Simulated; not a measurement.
A calculation with the unnamed code. Plane-wave DFT: natural occupations of the f shells on orthogonalised atomic orbitals at the end of the run, rising, by spin; atoms or cell relaxed as the task says.

```
cell
1.0
     5.4424    5.4424   -5.4424
    -5.4424   -5.4424   -5.4424
    -5.4424    5.4424    5.4424
Gd Zn S
1 15 16
Direct
  0.2500 0.5000 0.2500
  0.5064 0.2475 0.2500
  0.7500 0.0000 0.2500
  0.7500 0.5000 0.7500
  0.9975 0.5000 0.5064
  0.2500 0.2475 0.5064
  0.5025 0.0089 0.5025
  0.7589 0.7525 0.5025
  0.9975 0.7564 0.2500
  0.5064 0.5000 0.9975
  0.7411 0.2436 0.9936
  0.9936 0.2436 0.7411
  0.2500 0.0000 0.7500
  0.5025 0.7525 0.7589
  0.9936 0.9911 0.9936
  0.2500 0.7564 0.9975
  0.2500 0.5000 0.9695
  0.4966 0.2483 0.9983
  0.7517 0.0017 0.0034
  0.7483 0.5000 0.5017
  0.9695 0.5000 0.2500
  0.2500 0.2195 0.2500
  0.5017 0.9983 0.2500
  0.7483 0.7517 0.2500
  0.9983 0.7466 0.9983
  0.5017 0.5000 0.7483
  0.7517 0.2534 0.7517
  0.9983 0.2483 0.4966
  0.2500 0.9983 0.5017
  0.5305 0.7805 0.5305
  0.0034 0.0017 0.7517
  0.2500 0.7517 0.7483
```

Starting moments (μB): Gd 7; others 0.

cell charge: 1 e
spin: collinear
scf start: atoms
lower state search: off
functional: PBE
wave cutoff: 420 eV
k mesh: 2, 2, 2
k shift: 0.5, 0.5, 0.5 mesh steps
gaussian smearing: 0.02 eV
task: relax atoms

Problem. How are the f shells occupied at the end?

Solution. 

```json
{"shell atom": "1", "shell element": "Gd", "shell spin": "up", "shell occupation 1 (e)": "1", "shell occupation 2 (e)": "1", "shell occupation 3 (e)": "1", "shell occupation 4 (e)": "1", "shell occupation 5 (e)": "1", "shell occupation 6 (e)": "1", "shell occupation 7 (e)": "1"}
{"shell atom": "1", "shell element": "Gd", "shell spin": "down", "shell occupation 1 (e)": "0.01", "shell occupation 2 (e)": "0.01", "shell occupation 3 (e)": "0.01", "shell occupation 4 (e)": "0.02", "shell occupation 5 (e)": "0.02", "shell occupation 6 (e)": "0.02", "shell occupation 7 (e)": "0.03"}
```

Caveats: Gd without a U keeps its half-filled shell, but its 4f levels lie too near the Fermi level; occupations loosely converged; open f or d shells may hold a state above the lowest; the supercell is small.

Run times: 5 timed runs behind this needed 0.64 to 55 s of wall time each (median 3.9 s), on 8 threads of Arm Neoverse V2. For example: PBE cell relaxation (2 atoms), 1.2 s; PBE single point (32 atoms), 3.9 s; PBE phonon run, 5 s; PBE relaxation (32 atoms), 55 s. Launch command: `dft run input.yaml --threads 8 --pin off --max-ram 16384MiB --backend cpu --events-out ev --progress --plain --runs-dir out`. Each time covers all that its run computed. The hosts were shared, so the times are rough. The program was a development build.
